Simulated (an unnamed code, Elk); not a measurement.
MoS2: levels with and without spin–orbit coupling

```
Mo S
1.0
     1.58150    0.91308    6.12333
    -1.58150    0.91308    6.12333
     0.00000   -1.82616    6.12333
Mo S
1 2
Direct
  0.00000 0.00000 0.00000
  0.74840 0.74840 0.74840
  0.58490 0.58490 0.58490
```

Atoms are numbered in the order listed.

The cell comes from COD entry 9007661, which wasn't checked; take it as a given geometry.

Levels of theory: DFT, PBE, all-electron APW+lo, Dirac cores, scalar-relativistic bands (Elk 11.2.3 with local patches); DFT, PBE, all-electron APW+lo, Dirac cores, scalar-relativistic bands with second-variational spin-orbit coupling (Elk 11.2.3 with local patches).

Numerical set-up: a Γ-centred 12×12×12 k mesh, Fermi–Dirac smearing of 0.0544 eV, R·Kmax = 8 on the mean sphere radius, lmax = 10, no spin polarisation; local orbitals for empty d or f shells were added to the species files; the unnamed code's LAPW agrees with Elk's plain run of this crystal within 0.15 eV in the gap (where the two part, Elk's levels and gaps are left out).

Levels between -8 and 5 eV, each run counted from its own valence-band top. Scalar levels are listed once for both spins; with the coupling every spinor state is counted. Levels near the edges of the range can cross them.

At Γ (0.000, 0.000, 0.000) the scalar-relativistic levels are -7.23, -3.87 (×2), -2.66 (×2), -1.33, -1.17, 1.90 (×2), 2.41 (×2). What are they with spin–orbit coupling?

-7.23 (×2), -3.90 (×2), -3.84 (×2), -2.71 (×2), -2.62 (×2), -1.33 (×2), -1.17 (×2), 1.85 (×2), 1.93 (×2), 2.41 (×4).

At T (0.500, 0.500, 0.500) the scalar-relativistic levels are -6.32, -3.88 (×2), -3.49, -2.64 (×2), 0.00, 1.98 (×2), 2.29 (×2). What are they with spin–orbit coupling?

-6.32 (×2), -3.92 (×2), -3.86 (×2), -3.49 (×2), -2.68 (×2), -2.60 (×2), 0.00 (×2), 1.94 (×2), 2.02 (×2), 2.29 (×4).

At H2 (0.819, 0.181, 0.500) the scalar-relativistic levels are -6.60, -5.70, -5.12, -4.63, -3.90, -2.89, -1.01, 0.69, 2.34, 2.97, 4.22. What are they with spin–orbit coupling?

-6.61, -6.60, -5.72, -5.68, -5.15, -5.09, -4.64, -4.62, -3.92, -3.88, -2.90, -2.88, -1.08, -0.94, 0.68 (×2), 2.30, 2.37, 2.90, 3.03, 4.18, 4.25.

Without the coupling the gap is 0.64 eV, indirect from T (0.5, 0.5, 0.5) to the line H0 (0.5, -0.181, 0.181)–L (0.5, 0, 0). And with it?

0.64 eV, indirect from T (0.5, 0.5, 0.5) to the line S0 (0.341, -0.341, 0)–S2 (0.659, 0, 0.341).

Wall time of the runs with 3 atoms in the input: unnamed code, 2.3 min on one thread of Intel Xeon 6975P-C (Granite Rapids). Each time covers all that its run computed. The hosts were shared, and the unnamed code was a development build.
